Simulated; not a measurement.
# C, C2 sheet, C4 slab and more: relaxing cell and atoms, single point and relaxing the atoms

Aim: for C, C2 sheet, C4 slab and more, 6 runs in a chain (relaxing cell and atoms, single point and relaxing the atoms).

Computed with an electronic-structure code (DFT PBE, scalar-relativistic, plane waves, PAW, unless a step's input says otherwise).

**What was measured.**

The room-temperature lattice constants, quoted from earlier experiment, are a = 2.462 Å and c = 6.707 Å [6]. X-ray diffraction on SP-1 graphite powder gives a layer spacing of 3.36 Å [8], within 0.01 Å of half that c. A static calculation should be compared with a shorter c: cooling to low temperature removes roughly 0.04 Å, and zero-point motion accounts for a further small expansion. The in-plane constant hardly changes on cooling.

The interlayer energy scatters widely, partly because its definition varies. Thermal desorption of polyaromatic hydrocarbons gives a binding energy of 52 ± 5 meV per carbon atom, which the source identifies with the interlayer cohesive energy; it derives a cleavage energy of 61 ± 5 meV/atom from this [7]. Earlier results quoted there are 43 ± 5 meV/atom from heats of wetting and 35 meV/atom from the radial deformation of multi-wall nanotubes [7]. All these routes are indirect.

Force microscopy at 22 °C in ambient air gives average cohesion energies of 0.328 ± 0.028 J/m² for normal separation and 0.361 ± 0.014 J/m² for shear; the source suggests that friction may slightly raise the shear value [4]. Earlier measurements on micrometre-sized square mesas, quoted there, gave 0.35 and 0.37 ± 0.01 J/m², while one on much smaller circular mesas was about a third lower [4]. Energies of 0.33 to 0.37 J/m² correspond to roughly 54 to 61 meV per surface atom. They belong beside a calculated cleavage energy, not the slightly smaller cost of removing one layer.

Inelastic x-ray scattering on a single crystallite of a natural flake, with a total resolution of 3 meV, places the E2g LO mode at 196.0 meV and the B2g out-of-plane optical mode at 107.6 meV, both near Γ [3]. The out-of-phase layer mode ZO′ lies at 13.6 and 23.3 meV at 0.16 and 0.4 of the way from Γ to M [3]. Extrapolation to Γ falls about 3 meV below the 15.7 meV quoted from neutron scattering, which the source regards as agreement [3]. The two finite-wavevector points make the more direct test of a calculated dispersion.

For the electronic structure, valence-band photoemission from HOPG shows features near 3.0 eV (2p-π), 6.0 eV (2p-σ+π), 8.0 eV (2p-σ) and 10.0 eV (2s-σ) [9]. These suit comparison with a cross-section-weighted density of states, not with band energies at a single k-point. The C 1s binding energy is 284.4 ± 0.05 eV [2]. Room-temperature absorption at the carbon K edge of HOPG has π* and σ* resonances around 285 and 292 eV [5]; the core hole pulls spectral weight to lower energy than in the ground-state density of empty states.

Ellipsometry on HOPG at 23 K and 543.5 nm gives n = 2.645 ± 0.030 and k = 0.964 ± 0.037 [1]. The source lists literature values from 2.15 to 2.73 for n and from 0.57 to 1.94 for k, so k in particular is poorly settled. These are effective isotropic constants, so neither should be equated with a calculated in-plane component.

Sources

[1] "Ellipsometry with polarisation analysis at cryogenic temperatures inside a vacuum chamber" (2013, arXiv:1307.5879)
[2] "Highly Boron-Doped Graphite and Diamond Synthesized From Adamantane and Ortho-Carborane under High Pressure" (2021, arXiv:2108.04709)
[3] "The phonon dispersion of graphite by inelastic x-ray scattering" (2007, arXiv:0705.2418)
[4] "Direct measurements of interfacial adhesion in 2D materials and van der Waals heterostructures in ambient air" (2020, doi:10.1038/s41467-020-19411-7)
[5] "Defect-induced magnetism in graphite through neutron irradiation" (2014, arXiv:1410.1308)
[6] "Defect topology and annihilation by cooperative cascading movement of atoms in highly neutron irradiated graphite" (2020, arXiv:2002.05975)
[7] "The interlayer cohesive energy of graphite from thermal desorption of polyaromatic hydrocarbons" (2003, arXiv:cond-mat/0308451)
[8] "Reversible Fluorination of Graphene: towards a Two-Dimensional Wide Bandgap Semiconductor" (2010, arXiv:1005.0113)
[9] "Chemical Modification of Graphene Oxide by Nitrogenation: An X-ray Absorption and Emission Spectroscopy Study" (2017, doi:10.1038/srep42235)

Compared below:

From “The phonon dispersion of graphite by inelastic x-ray scattering”, 2007, arxiv:0705.2418, for a bulk crystal of C: lattice constant a 2.463 Å; lattice constant c 6.711 Å.

The runs below are set against these values where they give the same quantity.

### Step 1. Starting point

Symmetry: P6_3/mmc, No. 194, hexagonal system. The conventional cell has a = 2.460 Å, b = 2.460 Å, c = 6.700 Å, α = 90.00°, β = 90.00°, γ = 120.00°. C (site symmetry -6m2) is surrounded by 3 C at 1.42 Å.

Structure file:

```
CELL_PARAMETERS angstrom
2.46000 0.00000 0.00000
-1.23000 2.13042 0.00000
0.00000 0.00000 6.70000
ATOMIC_POSITIONS crystal
C 0.00000 0.00000 0.00000
C 0.33333 0.66667 0.00000
C 0.00000 0.00000 0.50000
C 0.66667 0.33333 0.50000
```

### Step 2. Relaxing cell and atoms: C, no spin

Input file input.yaml:

```yaml
crystal:
  lattice:
    - [2.46, 0.0, 0.0]
    - [-1.23, 2.1304224933, 0.0]
    - [0.0, 0.0, 6.7]
  atoms:
    - { symbol: C, position: [0.0, 0.0, 0.0] }
    - { symbol: C, position: [0.3333333333, 0.6666666667, 0.0] }
    - { symbol: C, position: [0.0, 0.0, -0.5] }
    - { symbol: C, position: [0.6666666667, 0.3333333333, -0.5] }
scf:
  occupations: { method: gaussian, width: 0.05 }
output:
  forces: true
  stress: true
  write_density: true
  write_potential: true
  elf: true
  volumetric_format: npy
hamiltonian:
  xc: pbe
kpoints:
  mp_grid: { grid: [12, 12, 4] }
relax:
  f_tol: 0.003
  max_steps: 60
  cell: { stress_tol: 0.02 }
```

Launch:

```
$ dft run input.yaml --threads 8 --pin off --max-ram 14336MiB --backend cpu --events-out ev --progress --plain --runs-dir out
```

Standard output:

```text
Warning: RAYON_NUM_THREADS=8 ignored (pool sized by the plan → 8); use --threads N
Engine: dft, x86_64-unknown-linux-gnu
Pseudopotentials: kind: paw
Pseudopotential: C, paw, valence charge 4, recommended cutoff 420 eV (normal), C.paw
Functional definition: PBE
  parameter kappa = 0.804
  parameter beta = 0.06672455060314922
  exchange = pbe_x(kappa = kappa, mu = beta*pi^2/3)
  correlation = pbe_c(beta = beta)
Crystal: 4 atoms, lattice volume = 35.114 Å³
Basis set: ecut = 420 eV, 665 PW (Γ), exchange–correlation on 36×36×90 points (8 copies of the dense FFT grid, shifted against one another)
Bands: 12, of which v1, the nominal top of the filled ones, is band 8 counted from 1 (7 counted from 0)
Symmetry: 24 space group operations
Space group: P63/mmc (ITA 194), of the structure as read, at distance tolerance 3.3e-5 Å
k-points: 57 of 576
Non-local potential: C, projectors of the file, l = 0: 2, l = 1: 2, l = 2: 1
PAW form: soft (Blöchl's): semilocal exchange-correlation on the pseudo side does not see the compensation charge
PAW one-centre angular grid: C, 110 points (default); XC on 64 Gauss nodes
Initial density: superposition of atomic densities (neutral atoms: chi_scale 0, normalization atom), corrected by the library's trained network
Initial wavefunctions: pseudopotential atomic-orbital guess
Functional: x = pbe(κ = 0.804, μ = 0.2195149727645171), c = pbe(β = 0.06672455060314922)
SCF iter   1: F=—  HF=-1003.704557 eV  |F-HF|=—  |Δ(HF+E_count)|=         —  Δρ=2.55e-3  dr2=1.82e-3  ethr=1.77e-3  ⟨swp⟩=5.8  Hψ=3755  notcnv=0
preconditioner: auto → none  [metal: Δε(μ)=0.005 eV  Ē_g=15.787 eV  σ=0.050 eV  W_gap=0.06  n_scr=4 (ndim 8)  ℏωp=25.1 eV  f_vac=0.002  D(μ)=0.75/eV (n_scr^D=4)  sad-step TF]
SCF iter   2: F=—  HF=-1003.705147 eV  |F-HF|=—  |Δ(HF+E_count)|=   5.91e-4  Δρ=1.53e-3  dr2=7.86e-4  ethr=1.14e-5  ⟨swp⟩=1.9  Hψ=1420  notcnv=0
SCF iter   3: F=—  HF=-1003.705190 eV  |F-HF|=—  |Δ(HF+E_count)|=   4.25e-5  Δρ=2.58e-4  dr2=8.46e-6  ethr=4.91e-6  ⟨swp⟩=2.1  Hψ=1179  notcnv=0
SCF iter   4: F=—  HF=-1003.705203 eV  |F-HF|=—  |Δ(HF+E_count)|=   1.33e-5  Δρ=4.48e-5  dr2=4.91e-7  ethr=5.29e-8  ⟨swp⟩=2.4  Hψ=1101  notcnv=0
iter 5 did not close the SCF: its close was put off for the readings that it lacked (scf_convergence_deferred on its scf_iter line)
SCF iter   5: F=-1003.705203 eV  HF=-1003.705203 eV  |F-HF|=6.44e-9  |Δ(HF+E_count)|=   2.44e-7  Δρ=1.05e-5  dr2=1.86e-8  ethr=3.07e-9  ⟨swp⟩=2.6  Hψ=1150  notcnv=0
SCF iter   6: F=-1003.705203 eV  HF=-1003.705203 eV  |F-HF|=2.41e-10  |Δ(HF+E_count)|=   1.61e-9  Δρ=1.52e-6  dr2=2.53e-10  ethr=1.16e-10  ⟨swp⟩=5.8  Hψ=3983  notcnv=0
SCF 1 converged in 6 iterations: F = -1003.705203 eV  dr2 = 2.53e-10
relax step   1: F+E_penalty+E_count = -1003.70520338 eV  Δ(F+E_penalty+E_count) = +0.000e0 eV  max|allowed force component| = 2.591e-16 eV/Å  Δτ_max = 0.0000 Å  P = +3.158 GPa  Ω = 35.114 Å³  (6 SCF iters, dr2 threshold 1.00e-7 eV, accepted)
[... from here on, the SCF cycles and remarks between the steps are left out, and one step in 2 is shown ...]
relax step   2: F+E_penalty+E_count = -1003.72459112 eV  Δ(F+E_penalty+E_count) = -1.939e-2 eV  max|allowed force component| = 6.384e-16 eV/Å  Δτ_max = 0.0000 Å  P = +1.015 GPa  Ω = 36.917 Å³  energy of the carried Pulay correction = -6.697e-3 eV  (6 SCF iters, dr2 threshold 4.00e-7 eV, accepted)
relax step   4: F+E_penalty+E_count = -1003.72481942 eV  Δ(F+E_penalty+E_count) = +3.212e-4 eV  max|allowed force component| = 4.718e-16 eV/Å  Δτ_max = 0.0000 Å  P = -0.016 GPa  Ω = 38.004 Å³  energy of the carried Pulay correction = -1.062e-2 eV  (5 SCF iters, dr2 threshold 3.92e-8 eV, accepted)
relax step   6: F+E_penalty+E_count = -1003.74569185 eV  Δ(F+E_penalty+E_count) = -2.088e-2 eV  max|allowed force component| = 4.533e-16 eV/Å  Δτ_max = 0.0000 Å  P = +0.664 GPa  Ω = 38.005 Å³  stress off target by 1.36e0 GPa  SCF on the basis re-selected at this cell (its energy is not comparable with the rows above)  (7 SCF iters)
relax step   8: F+E_penalty+E_count = -1003.74539328 eV  Δ(F+E_penalty+E_count) = +2.838e-3 eV  max|allowed force component| = 2.313e-16 eV/Å  Δτ_max = 0.0000 Å  P = -0.001 GPa  Ω = 40.237 Å³  energy of the carried Pulay correction = -9.735e-3 eV  (6 SCF iters, dr2 threshold 4.00e-7 eV, accepted)
relax step  10: F+E_penalty+E_count = -1003.75848238 eV  Δ(F+E_penalty+E_count) = -1.330e-2 eV  max|allowed force component| = 7.587e-16 eV/Å  Δτ_max = 0.0000 Å  P = +0.133 GPa  Ω = 40.279 Å³  stress off target by 5.45e-1 GPa  SCF on the basis re-selected at this cell (its energy is not comparable with the rows above)  (7 SCF iters)
relax step  12: F+E_penalty+E_count = -1003.75561731 eV  Δ(F+E_penalty+E_count) = +1.825e-3 eV  max|allowed force component| = 5.089e-16 eV/Å  Δτ_max = 0.0000 Å  P = -0.013 GPa  Ω = 41.723 Å³  energy of the carried Pulay correction = -5.302e-3 eV  (6 SCF iters, dr2 threshold 1.08e-7 eV, accepted)
relax step  14: F+E_penalty+E_count = -1003.76053365 eV  Δ(F+E_penalty+E_count) = +1.601e-3 eV  max|allowed force component| = 4.441e-16 eV/Å  Δτ_max = 0.0000 Å  P = +0.012 GPa  Ω = 42.428 Å³  energy of the carried Pulay correction = -2.374e-3 eV  (6 SCF iters, dr2 threshold 1.90e-7 eV, accepted)
relax step  16: F+E_penalty+E_count = -1003.76341516 eV  Δ(F+E_penalty+E_count) = -3.753e-3 eV  max|allowed force component| = 6.661e-16 eV/Å  Δτ_max = 0.0000 Å  P = +0.034 GPa  Ω = 42.686 Å³  stress off target by 1.57e-1 GPa  SCF on the basis re-selected at this cell (its energy is not comparable with the rows above)  (6 SCF iters)
relax step  18: F+E_penalty+E_count = -1003.76156577 eV  Δ(F+E_penalty+E_count) = +8.306e-4 eV  max|allowed force component| = 4.718e-16 eV/Å  Δτ_max = 0.0000 Å  P = +0.003 GPa  Ω = 43.340 Å³  energy of the carried Pulay correction = -2.169e-3 eV  (6 SCF iters, dr2 threshold 9.51e-9 eV, accepted)
relax step  20: F+E_penalty+E_count = -1003.76317903 eV  Δ(F+E_penalty+E_count) = +7.444e-4 eV  max|allowed force component| = 3.978e-16 eV/Å  Δτ_max = 0.0000 Å  P = +0.012 GPa  Ω = 43.610 Å³  energy of the carried Pulay correction = -8.596e-4 eV  (6 SCF iters, dr2 threshold 2.35e-8 eV, accepted)
relax step  22: F+E_penalty+E_count = -1003.76425544 eV  Δ(F+E_penalty+E_count) = -1.671e-3 eV  max|allowed force component| = 6.384e-16 eV/Å  Δτ_max = 0.0000 Å  P = +0.016 GPa  Ω = 43.798 Å³  stress off target by 6.76e-2 GPa  SCF on the basis re-selected at this cell (its energy is not comparable with the rows above)  (6 SCF iters)
relax step  24: F+E_penalty+E_count = -1003.76323903 eV  Δ(F+E_penalty+E_count) = +1.100e-4 eV  max|allowed force component| = 3.608e-16 eV/Å  Δτ_max = 0.0000 Å  P = -0.001 GPa  Ω = 44.142 Å³  energy of the carried Pulay correction = -1.089e-3 eV  (7 SCF iters, accepted)
relax step  26: F+E_penalty+E_count = -1003.76369140 eV  Δ(F+E_penalty+E_count) = +5.779e-4 eV  max|allowed force component| = 5.551e-16 eV/Å  Δτ_max = 0.0000 Å  P = +0.002 GPa  Ω = 44.335 Å³  energy of the carried Pulay correction = -6.038e-4 eV  (6 SCF iters, dr2 threshold 3.89e-9 eV, accepted)
relax step  28: F+E_penalty+E_count = -1003.76383356 eV  Δ(F+E_penalty+E_count) = +4.876e-4 eV  max|allowed force component| = 7.401e-16 eV/Å  Δτ_max = 0.0000 Å  P = -0.011 GPa  Ω = 44.497 Å³  energy of the carried Pulay correction = -4.974e-4 eV  (6 SCF iters, dr2 threshold 2.29e-9 eV, accepted)
relax step  30: F+E_penalty+E_count = -1003.76430674 eV  Δ(F+E_penalty+E_count) = -3.362e-4 eV  max|allowed force component| = 1.212e-15 eV/Å  Δτ_max = 0.0000 Å  P = +0.009 GPa  Ω = 44.453 Å³  stress off target by 2.33e-2 GPa  SCF on the basis re-selected at this cell (its energy is not comparable with the rows above)  (5 SCF iters)
relax step  32: F+E_penalty+E_count = -1003.76435139 eV  Δ(F+E_penalty+E_count) = -3.160e-4 eV  max|allowed force component| = 1.850e-16 eV/Å  Δτ_max = 0.0000 Å  P = +0.007 GPa  Ω = 44.544 Å³  stress off target by 2.04e-2 GPa  SCF on the basis re-selected at this cell (its energy is not comparable with the rows above)  (5 SCF iters)
relax step  34: F+E_penalty+E_count = -1003.76403690 eV  Δ(F+E_penalty+E_count) = +7.197e-5 eV  max|allowed force component| = 4.811e-16 eV/Å  Δτ_max = 0.0000 Å  P = +0.001 GPa  Ω = 44.648 Å³  energy of the carried Pulay correction = -3.211e-4 eV  (6 SCF iters, accepted)
relax step  35: F+E_penalty+E_count = -1003.76445266 eV  Δ(F+E_penalty+E_count) = -4.158e-4 eV  max|allowed force component| = 4.811e-16 eV/Å  Δτ_max = 0.0000 Å  P = +0.006 GPa  Ω = 44.648 Å³  stress off target by 1.68e-2 GPa  SCF on the basis re-selected at this cell (its energy is not comparable with the rows above)  (5 SCF iters)
[... 1 line left out ...]
SCF converged after 5 iterations
Free energy (F): -1003.764453 eV
Harris-Foulkes:  -1003.764453 eV  (|F-HF|=9.09e-13)
Internal energy: -1003.763465 eV  (E = F + TS)
E sigma→0 (E₀):  -1003.763959 eV
Entropy (-TS):   -0.000988 eV (-0.247 meV/atom)
Fermi energy:    4.656523 eV
--- Per-component energies (eV) ---
  E_band       = -71.796388
  E_kinetic    = 363.196964
  E_local      = -895.906798  (includes V_loc(G=0)·N_el)
  E_nonlocal   = 109.135173
  E_hartree    = 308.220366
  E_xc         = -191.837413
  E_vxc        = -237.476482  (∫ρ·V_xc dr)
  E_paw        = -397.352833  (= ΣΔE_a)
  E_vpaw       = -27.186014  (= ΣTr[D̂ρ^β])
  E_aug_tail   = 0.000031  (compensation charges beyond the density's cutoff)
  E_ewald      = -299.218954
  E_smearing   = -0.000988  (= −TS)
  E_closure    = 0.000000  (closes the sum)
  Σ components = -1003.764453   (vs F -1003.764453, Δ=0.00e0)
--- Forces (eV/Å), atoms counted from 1 ---
  atom   1  C     -0.00000000    -0.00000000     0.00000000
  atom   2  C     -0.00000000     0.00000000    -0.00000000
  atom   3  C      0.00000000     0.00000000    -0.00000000
  atom   4  C      0.00000000    -0.00000000     0.00000000
  max |Σ_I F_I| component: 7.40e-17 eV/Å
--- Stress (GPa, compression-positive) ---
        0.001294       0.000000      -0.000000
        0.000000       0.001294      -0.000000
       -0.000000      -0.000000       0.016784
  P = ⅓ Tr σ = 0.0065 GPa (0.065 kbar)
--- Band table (eV; the first three rows and the last of 57) ---
  k-point 0: bands = ["-14.8760", "-14.8379", "-3.2023", "-2.6997", "1.6107", "1.6107", "1.6115", "1.6115", "7.7591", "11.1186", "12.9760", "12.9760"]
  k-point 1: bands = ["-14.8705", "-14.8436", "-3.1338", "-2.7790", "1.6110", "1.6110", "1.6114", "1.6114", "8.1019", "10.3237", "12.9768", "12.9768"]
  k-point 2: bands = ["-14.8571", "-14.8571", "-2.9619", "-2.9619", "1.6108", "1.6108", "1.6108", "1.6108", "9.0461", "9.0461", "12.9794", "12.9794"]
  k-point 56: bands = ["-7.9441", "-7.9441", "-7.9438", "-7.9438", "-5.9038", "-5.9038", "4.6558", "4.6558", "4.6573", "4.6573", "15.0636", "15.0636"]
--- Relaxed structure (24 steps of the walk, 24 accepted, 11 SCFs on fresh bases) ---
  F+E_penalty+E_count = -1003.76445266 eV   max|allowed force component| = 4.811e-16 eV/Å   (the final SCF, on the basis selected at the relaxed cell)
  cell:  # Å, volume = 44.6482 Å³
    - [2.4666324891291667, 1.3482538522999717e-32, 1.7916559104221392e-32]
    - [-1.2333162445645833, 2.1361663973859013, -4.8234118860718046e-33]
    - [4.827172597847634e-32, 1.3003811896242615e-32, 8.473523838567408]
  atoms:
    - { symbol: C, position: [6.747771378364944e-32, 2.0051011618940958e-31, 1.3106586564750476e-34] }
    - { symbol: C, position: [0.3333333333333333, 0.6666666666666667, 6.700668693523103e-35] }
    - { symbol: C, position: [-1.1208819963724509e-31, -1.9327801100674372e-31, -0.5] }
    - { symbol: C, position: [0.6666666666666666, 0.3333333333333333, -0.5] }
```

It took 1.8 min on 8 threads of AMD EPYC (Zen 3), shared host; peak memory 0.4 GiB.

Relaxation path:

| step | energy from step 1 (eV/cell) | largest force component (eV/Å) | pressure (GPa) | volume (Å³) |
| --- | --- | --- | --- | --- |
| 1 | 0.0000 | 0.0000 | 3.16 | 35.11 |
| 2 | -0.0194 | 0.0000 | 1.01 | 36.92 |
| 3 | -0.0199 | 0.0000 | 0.00 | 37.90 |
| 4 | -0.0196 | 0.0000 | -0.02 | 38.00 |
| 5 | -0.0196 | 0.0000 | 0.00 | 38.00 |
| 6 | -0.0405 | 0.0000 | 0.66 | 38.00 |
| 7 | -0.0430 | 0.0000 | 0.32 | 39.15 |
| 8 | -0.0402 | 0.0000 | 0.00 | 40.24 |
| 9 | -0.0400 | 0.0000 | 0.00 | 40.28 |
| 10 | -0.0533 | 0.0000 | 0.13 | 40.28 |
| 11 | -0.0522 | 0.0000 | 0.08 | 41.17 |
| 12 | -0.0504 | 0.0000 | -0.01 | 41.72 |
| 13 | -0.0569 | 0.0000 | 0.05 | 41.72 |
| 14 | -0.0553 | 0.0000 | 0.01 | 42.43 |
| 15 | -0.0545 | 0.0000 | 0.00 | 42.69 |
| 16 | -0.0582 | 0.0000 | 0.03 | 42.69 |
| 17 | -0.0572 | 0.0000 | 0.02 | 43.08 |
| 18 | -0.0564 | 0.0000 | 0.00 | 43.34 |
| 19 | -0.0587 | 0.0000 | 0.03 | 43.34 |
| 20 | -0.0580 | 0.0000 | 0.01 | 43.61 |
| 21 | -0.0574 | 0.0000 | 0.00 | 43.80 |
| 22 | -0.0591 | 0.0000 | 0.02 | 43.80 |
| 23 | -0.0581 | 0.0000 | 0.00 | 44.11 |
| 24 | -0.0580 | 0.0000 | 0.00 | 44.14 |
| 25 | -0.0591 | 0.0000 | 0.01 | 44.14 |
| 26 | -0.0585 | 0.0000 | 0.00 | 44.33 |
| 27 | -0.0591 | 0.0000 | 0.01 | 44.33 |
| 28 | -0.0586 | 0.0000 | -0.01 | 44.50 |
| 29 | -0.0588 | 0.0000 | 0.00 | 44.45 |
| 30 | -0.0591 | 0.0000 | 0.01 | 44.45 |
| 31 | -0.0588 | 0.0000 | 0.00 | 44.54 |
| 32 | -0.0591 | 0.0000 | 0.01 | 44.54 |
| 33 | -0.0589 | 0.0000 | 0.00 | 44.62 |
| 34 | -0.0588 | 0.0000 | 0.00 | 44.65 |
| 35 | -0.0593 | 0.0000 | 0.01 | 44.65 |

Step 1 is the start. Steps 6, 10, 13, 16, 19, 22, 25, 27 and more each repeat the geometry before them on a plane-wave basis chosen anew, so the energy can jump there without any move. The walk judges its steps with a correction for the finite basis (Pulay term) that this column leaves out, so accepted steps can climb here and lower ones be refused.

|  | before | after | change |
| --- | --- | --- | --- |
| a (Å) | 2.460 | 2.467 | +0.3 % |
| b (Å) | 2.460 | 2.467 | +0.3 % |
| c (Å) | 6.700 | 8.474 | +26.5 % |
| volume (Å³/atom) | 8.78 | 11.16 | +27.2 % |
| shortest distance (Å) | 1.420 | 1.424 | +0.3 % |
| space group (0.01 Å) | P6_3/mmc | P6_3/mmc | same |

The end holds layers, chains or molecules that no bond joins, and this functional has no dispersion term, so the space between them comes out too large.

Forces and stress were held to the start's 24 operations: a distortion of lower symmetry was not tested.

Density in a lattice plane of the grid's cell (edges 2.47 and 8.47 Å, at 0.000 of the third edge), which holds C.

Values in e/Å³, 12 rows by 6 columns:
```
0.68 0.56 0.37 0.30 0.37 0.56
0.05 0.05 0.04 0.03 0.04 0.05
0.01 0.01 0.01 0.01 0.01 0.01
0.06 0.05 0.04 0.04 0.04 0.05
0.67 0.55 0.37 0.30 0.37 0.55
1.76 1.81 1.12 0.83 1.12 1.81
0.67 0.55 0.37 0.30 0.37 0.55
0.06 0.05 0.04 0.04 0.04 0.05
0.01 0.01 0.01 0.01 0.01 0.01
0.05 0.05 0.04 0.03 0.04 0.05
0.68 0.56 0.37 0.30 0.37 0.56
1.79 1.86 1.15 0.85 1.15 1.86
```
Columns run along the first of these edges and rows up along the second, over one cell in 6 and 12 even steps from the bottom left corner. Atoms in the plane (fractional): C at (0.00, 0.00), C at (1.00, 0.50).

ELF in the same plane.

Ten even steps from ' ' (0.00) to '@' (0.79):
```
==%%@@**@@%%
####**==**##
====::..::==
..          
            
            
====::..::==
####**==**##
==%%@@**@@%%
  ##@@**@@##
==%%@@**@@%%
####**==**##
====::..::==
            
            
..          
====::..::==
####**==**##
==%%@@**@@%%
  ##@@**@@##
```
Columns run along the first of these edges and rows up along the second, over one cell in 6 and 20 even steps from the bottom left corner. Atoms in the plane (fractional): C at (0.00, 0.00), C at (1.00, 0.50).

Both are smooth fields of the valence electrons: close to the nuclei they are not physical.

The highest ELF values outside the cores: 0.94 on the C–C line, 0.7 Å from C.

(Continued in part 2 of 2.)
